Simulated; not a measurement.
## Does relaxation matter for the field gradients of GeCl4?

Start: a refined structure from the COD, taken as it stands.

Space group P2_1/c (No. 14); a = 9.6900, b = 6.4510, c = 9.7740 Å, β = 103.07°.

```
site  Wyckoff  site symmetry       x       y       z
  Ge       4e              1  0.2516  0.5735  0.6398
 Cl5       4e              1  0.3020  0.4219  0.4677
 Cl9       4e              1  0.4284  0.5695  0.8096
Cl13       4e              1  0.0835  0.4197  0.6979
Cl17       4e              1  0.1921  0.8799  0.5853
```

One atom of each set is listed.

Computed with an electronic-structure code: DFT, r2SCAN, plane waves and PAW, scalar-relativistic, 500 eV cutoff, Γ-centred 3×5×3 k-points, Fermi–Dirac smearing 0.01 eV.

The largest force at the start is 0.49 eV/Å. Relaxing the ions at fixed cell moves them by 0.038 Å at most (atom 18, Cl) and 0.027 Å rms. End positions:

Ge (0.2513, 0.5746, 0.6380)
Cl5 (0.3025, 0.4212, 0.4647)
Cl9 (0.4293, 0.5707, 0.8097)
Cl13 (0.0807, 0.4193, 0.6960)
Cl17 (0.1914, 0.8843, 0.5827)

```tsv
site	moved (Å)	first shell before	first shell after	V_zz before (10²¹ V/m²)	η before
Ge	0.018	4 Cl at 2.09–2.10 Å	4 Cl at 2.12 Å	0.20	0.60
Cl5	0.031	1 Ge at 2.10 Å	1 Ge at 2.12 Å	25.8	0.02
Cl9	0.012	1 Ge at 2.10 Å	1 Ge at 2.12 Å	25.8	0.01
Cl13	0.029	1 Ge at 2.09 Å	1 Ge at 2.12 Å	25.4	0.00
Cl17	0.038	1 Ge at 2.09 Å	1 Ge at 2.12 Å	25.7	0.00
```

Question: How do the gradients change?

Answer: 

```json
{"site": "Ge", "V_zz after": "0.20", "η after": "0.69", "change of V_zz": "0.00"}
{"site": "Cl5", "V_zz after": "26.5", "η after": "0.02", "change of V_zz": "+0.70"}
{"site": "Cl9", "V_zz after": "26.5", "η after": "0.01", "change of V_zz": "+0.70"}
{"site": "Cl13", "V_zz after": "26.2", "η after": "0.00", "change of V_zz": "+0.82"}
{"site": "Cl17", "V_zz after": "26.5", "η after": "0.00", "change of V_zz": "+0.79"}
```

The largest change of V_zz is on Cl13, from 25.4 to 26.2. In per cent, |V_zz| changes by +3 on Cl (all sites that start above 0.5).

Of two timed runs behind this (inputs of 20 atoms), the shorter needed 85 s of wall time and the longer 5.1 min, on 4 threads of Arm Neoverse N1. Launch command: `dft run input.yaml --threads 4 --pin off --max-ram 8192MiB --backend cpu --events-out ev --progress --plain --runs-dir out`. The hosts were shared with other jobs. The program was a development build.
